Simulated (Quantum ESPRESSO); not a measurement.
**BaZn2As2 under changes of volume**

One of the cells (22.983 Å³/atom); the others are scaled copies at fixed shape and fractional positions:

```
CELL_PARAMETERS angstrom
-2.05379 2.05379 6.81097
2.05379 -2.05379 6.81097
2.05379 2.05379 -6.81097
ATOMIC_POSITIONS crystal
Ba 0.00000 0.00000 0.00000
As 0.36139 0.36139 0.00000
As 0.63861 0.63861 0.00000
Zn 0.25000 0.75000 0.50000
Zn 0.75000 0.25000 0.50000
```

The cell is a database's computed one.

```yaml
Program: Quantum ESPRESSO 7.5
Functional: LDA
Potentials_or_basis: GBRV 1.5 LDA
Cutoff: 762 eV
Density_cutoff: 6095 eV
k_mesh: 6 × 6 × 6
Occupations: fermi-dirac, width 0.05 eV
Spin: no spin polarisation
```

| volume (Å³/atom) | energy over the lowest point (meV/atom) | pressure (GPa) |
| --- | --- | --- |
| 21.604 | 0.00 | 0.5 |
| 22.064 | 0.35 | -0.9 |
| 22.523 | 4.59 | -2.2 |
| 22.983 | 12.31 | -3.3 |
| 23.443 | 23.13 | -4.4 |
| 23.902 | 36.69 | -5.2 |
| 24.362 | ? | ? |

Task: What does the run at 24.362 Å³/atom give?

Result: Energy over the lowest point 52.70 meV/atom; pressure -6.0 GPa.

Worked out: A Birch-Murnaghan fit of order 3 (a polynomial in V^(-2/3)) to the other rows has its minimum at 21.79 Å³/atom with B0 = V·E''(V) = 69 GPa and B' = 4.4 at fixed shape and positions, which overstates the stiffness. It gives 52.74 meV/atom at 24.362 Å³/atom, against the run's 52.70, and -dE/dV = -6.0 GPa, against -6.0.

Energies are extrapolated to zero smearing.

Caveats: some runs use coarse meshes.

Time and hardware: 7 timed runs behind this (LDA single point; inputs of 5 atoms) took 3.2 to 3.9 min of wall time each (median 3.7 min), on 2 MPI ranks of Arm Neoverse V2. Launch command: `OMP_NUM_THREADS=1 mpirun -n 2 pw.x -nk 2 -in pw.in > pw.out`. The hosts were shared with other jobs, which can slow a run.
